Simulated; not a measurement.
The system is ZrC.

```xyz
2
Lattice="0.0000 2.3650 2.3650 2.3650 0.0000 2.3650 2.3650 2.3650 0.0000" Properties=species:S:1:pos:R:3 pbc="T T T"
Zr    2.3650    2.3650    2.3650
C     0.0000    0.0000    0.0000
```

Base run:

| Item | Value |
| --- | --- |
| Program | unnamed code |
| Functional | r2SCAN |
| Potentials or basis | all-electron LAPW, scalar-relativistic |
| Cutoff | 254 eV (chosen from the basis error) |
| Basis error allowed | 0.001 eV/atom |
| k mesh | 10 × 10 × 10 |
| Occupations | fermi-dirac, width 0.05 eV |
| Spin | no spin polarisation |

Its results: pressure -2.6 GPa.

The run is repeated on the same cell with these changes: functional from r2SCAN to PBEsol. What comes out?

Pressure -8.4 GPa.

Of two timed runs behind this (inputs of 2 atoms), the shorter took 8.6 s of wall time and the longer 11 s, on one thread of Intel Xeon Platinum 8375C (Ice Lake). The hosts were shared with other jobs. The program was a development build.
